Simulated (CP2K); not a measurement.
# InAs (P6_3mc) in CP2K: band structure with r2SCAN

Aim: the band structure of InAs with r2SCAN.

All numbers are computed with CP2K 2026.2; they aren't measurements. Logs are shortened: lines on timing, memory, paths and dates and some standing lists are left out, and cuts for length are marked.

## (1) Starting point

Symmetry: P6_3mc, No. 186, hexagonal system. Conventional cell: a = 4.311 Å, b = 4.311 Å, c = 7.089 Å, α = 90.00°, β = 90.00°, γ = 120.00°. In (site symmetry 3m) has 4 As at 2.64 to 2.65 Å as nearest neighbours. As (site symmetry 3m) has 4 In at 2.64 to 2.65 Å as nearest neighbours.

Measurements of this composition are mostly on another form, of space group No. 216.

## (2) Band structure, r2SCAN

Contents of inas_bands.inp:

```
&GLOBAL
  PROJECT inas_bands
  RUN_TYPE ENERGY_FORCE
  PRINT_LEVEL LOW
&END GLOBAL
&FORCE_EVAL
  METHOD QS
  STRESS_TENSOR ANALYTICAL
  &DFT
    BASIS_SET_FILE_NAME BASIS_MOLOPT_UZH
    POTENTIAL_FILE_NAME POTENTIAL_UZH
    &MGRID
      CUTOFF 675
      REL_CUTOFF 60
      NGRIDS 4
    &END MGRID
    &QS
      METHOD GPW
      EPS_DEFAULT 1.0E-10
    &END QS
    &KPOINTS
      SCHEME MONKHORST-PACK 7 7 4
      GAMMA_CENTERED T
      SYMMETRY T
      SYMMETRY_BACKEND SPGLIB
    &END KPOINTS
    &SCF
      SCF_GUESS ATOMIC
      EPS_SCF 1.0E-6
      MAX_SCF 100
      ADDED_MOS 14
      CHOLESKY OFF
      EPS_EIGVAL 1.0E-7
      &DIAGONALIZATION ON
        ALGORITHM STANDARD
      &END DIAGONALIZATION
      &MIXING ON
        METHOD BROYDEN_MIXING
        ALPHA 0.4
        BETA 1.5
        NBUFFER 8
      &END MIXING
      &SMEAR ON
        METHOD FERMI_DIRAC
        ELECTRONIC_TEMPERATURE [K] 580.226
      &END SMEAR
    &END SCF
    &XC
      &XC_FUNCTIONAL
        &MGGA_X_R2SCAN
        &END MGGA_X_R2SCAN
        &MGGA_C_R2SCAN
        &END MGGA_C_R2SCAN
      &END XC_FUNCTIONAL
    &END XC
    &PRINT
      &KPOINTS ON
      &END KPOINTS
      &MULLIKEN ON
      &END MULLIKEN
      &MO ON
        ENERGIES T
        OCCUPATION_NUMBERS T
        &EACH
          QS_SCF 0
        &END EACH
        ADD_LAST NUMERIC
      &END MO
      &LOWDIN ON
      &END LOWDIN
      &HIRSHFELD ON
        SHAPE_FUNCTION DENSITY
      &END HIRSHFELD
      &BAND_STRUCTURE
        FILE_NAME bands.bs
        ADDED_MOS 2
        &KPOINT_SET
          UNITS B_VECTOR
          NPOINTS 8
          SPECIAL_POINT GAMMA 0.00000000 0.00000000 0.00000000
          SPECIAL_POINT M 0.50000000 0.00000000 0.00000000
          SPECIAL_POINT K 0.33333333 0.33333333 0.00000000
          SPECIAL_POINT GAMMA 0.00000000 0.00000000 0.00000000
          SPECIAL_POINT A 0.00000000 0.00000000 0.50000000
          SPECIAL_POINT L 0.50000000 0.00000000 0.50000000
          SPECIAL_POINT H 0.33333333 0.33333333 0.50000000
          SPECIAL_POINT A 0.00000000 0.00000000 0.50000000
        &END KPOINT_SET
        &KPOINT_SET
          UNITS B_VECTOR
          NPOINTS 8
          SPECIAL_POINT L 0.50000000 0.00000000 0.50000000
          SPECIAL_POINT M 0.50000000 0.00000000 0.00000000
        &END KPOINT_SET
        &KPOINT_SET
          UNITS B_VECTOR
          NPOINTS 8
          SPECIAL_POINT K 0.33333333 0.33333333 0.00000000
          SPECIAL_POINT H 0.33333333 0.33333333 0.50000000
        &END KPOINT_SET
      &END BAND_STRUCTURE
    &END PRINT
  &END DFT
  &SUBSYS
    &CELL
      A 4.3113997005 0.0000000000 0.0000000000
      B -2.1556998503 3.7337816665 0.0000000000
      C 0.0000000000 0.0000000000 7.0887855800
      PERIODIC XYZ
    &END CELL
    &COORD
      SCALED
      In  0.3333333333 0.6666666667 0.0005881400
      In  0.6666666667 0.3333333333 0.5005881400
      As  0.3333333333 0.6666666667 0.3749118600
      As  0.6666666667 0.3333333333 0.8749118600
    &END COORD
    &KIND In
      BASIS_SET TZVP-MOLOPT-SCAN-GTH-q13
      POTENTIAL GTH-SCAN-q13
    &END KIND
    &KIND As
      BASIS_SET TZVP-MOLOPT-SCAN-GTH-q5
      POTENTIAL GTH-SCAN-q5
    &END KIND
    &PRINT
      &ATOMIC_COORDINATES ON
      &END ATOMIC_COORDINATES
      &CELL ON
      &END CELL
    &END PRINT
  &END SUBSYS
  &PRINT
    &FORCES ON
    &END FORCES
    &STRESS_TENSOR ON
    &END STRESS_TENSOR
  &END PRINT
&END FORCE_EVAL
```

Potentials or basis: POTENTIAL_UZH In GTH-SCAN-q13, As GTH-SCAN-q5; TZVP-MOLOPT-SCAN-GTH basis.

Started as:

```console
OMP_NUM_THREADS=1 cp2k.psmp -i inas_bands.inp -o inas_bands.out
```

inas_bands.out:

```text

 CP2K| version string:                                       CP2K version 2026.2
 CP2K| Input file name                                            inas_bands.inp

 GLOBAL| Force Environment number                                              1
 GLOBAL| Basis set file name                                    BASIS_MOLOPT_UZH
 GLOBAL| Potential file name                                       POTENTIAL_UZH
 GLOBAL| MM Potential file name                                     MM_POTENTIAL
 GLOBAL| Coordinate file name                                      __STD_INPUT__
 GLOBAL| Method name                                                        CP2K
 GLOBAL| Project name                                                 inas_bands
 GLOBAL| Run type                                                   ENERGY_FORCE
 GLOBAL| FFT library                                                       FFTW3
[... 8 lines left out ...]
 GLOBAL| CPU model name                                                  UNKNOWN

 CELL| Volume [angstrom^3]:                                           114.114031
 CELL| Vector a [angstrom]:       4.311     0.000     0.000   |a| =     4.311400
 CELL| Vector b [angstrom]:      -2.156     3.734     0.000   |b| =     4.311400
 CELL| Vector c [angstrom]:       0.000     0.000     7.089   |c| =     7.088786
 CELL| Angle (b,c), alpha [degree]:                                    90.000000
 CELL| Angle (a,c), beta  [degree]:                                    90.000000
 CELL| Angle (a,b), gamma [degree]:                                   120.000000
 CELL| Numerically orthorhombic:                                              NO
 CELL| Periodicity                                                           XYZ

 CELL_REF| Volume [angstrom^3]:                                       114.114031
 CELL_REF| Vector a [angstrom     4.311     0.000     0.000   |a| =     4.311400
 CELL_REF| Vector b [angstrom    -2.156     3.734     0.000   |b| =     4.311400
 CELL_REF| Vector c [angstrom     0.000     0.000     7.089   |c| =     7.088786
 CELL_REF| Angle (b,c), alpha [degree]:                                90.000000
 CELL_REF| Angle (a,c), beta  [degree]:                                90.000000
 CELL_REF| Angle (a,b), gamma [degree]:                               120.000000
 CELL_REF| Numerically orthorhombic:                                          NO
 CELL_REF| Periodicity                                                       XYZ
[... 10 lines left out ...]

  Total number of            - Atomic kinds:                                   2
                             - Atoms:                                          4
                             - Shell sets:                                     4
                             - Shells:                                        34
                             - Primitive Cartesian functions:                 20
                             - Cartesian basis functions:                    116
                             - Spherical basis functions:                    102

  Maximum angular momentum of- Orbital basis functions:                        3
                             - Local part of the GTH pseudopotential:          0
                             - Non-local part of the GTH pseudopotential:      4

 MODULE QUICKSTEP: ATOMIC COORDINATES IN ANGSTROM

   Atom Kind Element         X             Y             Z       Z(eff)     Mass
      1    1 In   49     -0.000000      2.489188      0.004169  13.0000 114.8180
      2    1 In   49      2.155700      1.244594      3.548562  13.0000 114.8180
      3    2 As   33     -0.000000      2.489188      2.657670   5.0000  74.9216
      4    2 As   33      2.155700      1.244594      6.202063   5.0000  74.9216

 SCF PARAMETERS         Density guess:                                    ATOMIC
                        --------------------------------------------------------
                        max_scf:                                             100
                        max_scf_history:                                       0
                        max_diis:                                              4
[... 5 lines left out ...]
                        --------------------------------------------------------
                        level_shift [a.u.]:                             0.000000
                        added MOs                                        14    0
                        --------------------------------------------------------
                        Mixing method:                            BROYDEN_MIXING
                                                charge density mixing in g-space
                        --------------------------------------------------------
[... 9 lines left out ...]
 *******************************************************************************
[... 81 lines left out ...]
  Electronic entropic energy:                                  -0.00004439780290
  Fermi energy:                                                 0.14705811707848

  Total energy:                                              -124.56358273215400
  Total energy (extrapolated to T->0):                       -124.56356053325256

 MO| EIGENVALUES AND OCCUPATION NUMBERS FOR K POINT 1
 MO|
 MO|  Index      Eigenvalue [a.u.]        Eigenvalue [eV]             Occupation
 MO|      1              -0.403281             -10.973822               2.000000
 MO|      2              -0.402263             -10.946145               2.000000
 MO|      3              -0.395931             -10.773837               2.000000
 MO|      4              -0.395702             -10.767595               2.000000
 MO|      5              -0.394997             -10.748420               2.000000
 MO|      6              -0.394836             -10.744025               2.000000
[... 176 lines left out ...]
 MO|     31               0.592225              16.115271               0.000000
 MO|     32               0.596749              16.238358               0.000000
 MO| Sum:                                                              36.000000
 MO| E(Fermi):            0.147058 a.u.          4.001655 eV
 MO| Band gap:            0.187530 a.u.          5.102949 eV

 MO| EIGENVALUES AND OCCUPATION NUMBERS FOR K POINT 6
 MO|
 MO|  Index      Eigenvalue [a.u.]        Eigenvalue [eV]             Occupation
 MO|      1              -0.402679             -10.957439               2.000000
 MO|      2              -0.402678             -10.957439               2.000000
 MO|      3              -0.395493             -10.761919               2.000000
 MO|      4              -0.395493             -10.761919               2.000000
 MO|      5              -0.395275             -10.755992               2.000000
 MO|      6              -0.395275             -10.755992               2.000000
[... 328 lines left out ...]
 MO|     31               0.605692              16.481711               0.000000
 MO|     32               0.614920              16.732827               0.000000
 MO| Sum:                                                              35.999999
 MO| E(Fermi):            0.147058 a.u.          4.001655 eV

 [... the levels of further k-points ...]

 !-----------------------------------------------------------------------------!
                     Mulliken Population Analysis

 #  Atom  Element  Kind  Atomic population                           Net charge
       1     In       1         12.465007                              0.534993
       2     In       1         12.465007                              0.534993
       3     As       2          5.534993                             -0.534993
       4     As       2          5.534993                             -0.534993
 # Total charge                             36.000000                  0.000000

 !-----------------------------------------------------------------------------!

 !-----------------------------------------------------------------------------!
                           Hirshfeld Charges

  #Atom  Element  Kind  Ref Charge     Population                    Net charge
      1       In     1      13.000         12.791                         0.209
      2       In     1      13.000         12.791                         0.209
      3       As     2       5.000          5.209                        -0.209
      4       As     2       5.000          5.209                        -0.209

  Total Charge                                                           -0.000
 !-----------------------------------------------------------------------------!

 LOWDIN POPULATION ANALYSIS

 #  Atom  Element  Kind  Atomic population                           Net charge
       1     In       1         13.200479                             -0.200479
       2     In       1         13.196260                             -0.196260
       3     As       2          4.801948                              0.198052
       4     As       2          4.801313                              0.198687
 # Total charge                             36.000000                 -0.000000

 KPOINTS| Band Structure Calculation
 KPOINTS| Number of k-point sets                                               3
 KPOINTS| Number of added MOs/bands                                            2
 KPOINTS| Number of k-points in set    1                                      57
 KPOINTS| In units of b-vector [2pi/Bohr]
 KPOINTS| Special point     1       GAMMA     0.000000     0.000000     0.000000
 KPOINTS| Special point     2           M     0.500000     0.000000     0.000000
 KPOINTS| Special point     3           K     0.333333     0.333333     0.000000
 KPOINTS| Special point     4       GAMMA     0.000000     0.000000     0.000000
 KPOINTS| Special point     5           A     0.000000     0.000000     0.500000
 KPOINTS| Special point     6           L     0.500000     0.000000     0.500000
 KPOINTS| Special point     7           H     0.333333     0.333333     0.500000
 KPOINTS| Special point     8           A     0.000000     0.000000     0.500000
 KPOINTS| Number of k-points in set    2                                       9
 KPOINTS| In units of b-vector [2pi/Bohr]
 KPOINTS| Special point     1           L     0.500000     0.000000     0.500000
 KPOINTS| Special point     2           M     0.500000     0.000000     0.000000
 KPOINTS| Number of k-points in set    3                                       9
 KPOINTS| In units of b-vector [2pi/Bohr]
 KPOINTS| Special point     1           K     0.333333     0.333333     0.000000
 KPOINTS| Special point     2           H     0.333333     0.333333     0.500000

 ENERGY| Total FORCE_EVAL ( QS ) energy [hartree]           -124.563582523517979

 FORCES| Atomic forces [hartree/bohr]
 FORCES|   Atom     x               y               z               |f|
 FORCES|      1 -6.87846662E-08  3.81140224E-08  4.45911644E-04   4.45911651E-04
 FORCES|      2  6.88874627E-08 -3.85172229E-08  4.45913763E-04   4.45913770E-04
 FORCES|      3 -9.11110562E-10 -3.56834557E-09 -7.88364798E-05   7.88364799E-05
 FORCES|      4  8.07646285E-10  3.97301466E-09 -7.88352215E-05   7.88352216E-05
 FORCES| Sum    -6.67777166E-13  1.46852642E-12  7.34153706E-04
 FORCES| Total atomic force                                       7.34153706E-04

 STRESS| Analytical stress tensor [bar]
 STRESS|                        x                   y                   z
 STRESS|      x       -2.92062414260E+03   4.01945733224E-02  -4.85608058927E-05
 STRESS|      y        4.01945733224E-02  -2.92058173740E+03  -1.16934127194E-03
 STRESS|      z       -4.85608058927E-05  -1.16934127194E-03  -4.27749142746E+03
 STRESS| 1/3 Trace                                            -3.37289910249E+03
 STRESS| Determinant                                          -3.64866662261E+10

 STRESS| Eigenvectors and eigenvalues of the analytical stress tensor [bar]
 STRESS|                        1                   2                   3
 STRESS| Eigenvalues  -4.27749142746E+03  -2.92064838397E+03  -2.92055749603E+03
 STRESS|      x           0.000000035763      0.856319410530      0.516446577246
 STRESS|      y           0.000000861767     -0.516446577246      0.856319410530
 STRESS|      z           1.000000000000      0.000000414432     -0.000000756418
```

It took 3.4 min on 1 thread of Arm Neoverse V2, shared host; peak memory 0.72 GiB.

Results:

* Free energy: -3389.5475 eV
* Pressure: -0.3 GPa
* Largest force: 0.023 eV/Å
* Band gap on the k mesh: none (metal or under the smearing width)
* Mulliken charges: In +0.53; As -0.53 e
* Hirshfeld charges: In +0.21; As -0.21 e

Forces in eV/Å, atoms in the order of the input:
```
In   0.000  0.000  0.023
In   0.000  0.000  0.023
As   0.000  0.000 -0.004
As   0.000  0.000 -0.004
```

Stress tensor (GPa, compression positive):
```
-0.29  0.00  0.00
 0.00 -0.29  0.00
 0.00  0.00 -0.43
```

Levels at the corners of the path, in eV from the Fermi level:
| point | band 16 | band 17 | band 18 | band 19 | band 20 | band 21 |
| --- | --- | --- | --- | --- | --- | --- |
| Γ | -0.19 | -0.05 | -0.05 | -0.03 | 0.92 | 3.99 |
| M | -2.38 | -1.98 | -1.08 | 1.85 | 2.29 | 3.86 |
| K | -2.58 | -2.58 | -2.36 | 2.79 | 4.26 | 4.26 |
| Γ | -0.19 | -0.05 | -0.05 | -0.03 | 0.92 | 3.99 |
| A | -0.63 | -0.63 | -0.63 | 1.45 | 1.45 | 4.67 |
| L | -1.91 | -1.82 | -1.82 | 1.60 | 1.60 | 3.44 |
| H | -3.23 | -1.54 | -1.54 | 2.37 | 2.37 | 4.89 |
| A | -0.63 | -0.63 | -0.63 | 1.45 | 1.45 | 4.67 |
| L | -1.91 | -1.82 | -1.82 | 1.60 | 1.60 | 3.44 |
| M | -2.38 | -1.98 | -1.08 | 1.85 | 2.29 | 3.86 |
| K | -2.58 | -2.58 | -2.36 | 2.79 | 4.26 | 4.26 |
| H | -3.23 | -1.54 | -1.54 | 2.37 | 2.37 | 4.89 |

Caveat: Mulliken charges move with the basis; spin-orbit coupling is left out, which moves the levels of the heavy elements; the basis of atomic orbitals isn't converged, which shifts pressures, moduli and gaps.
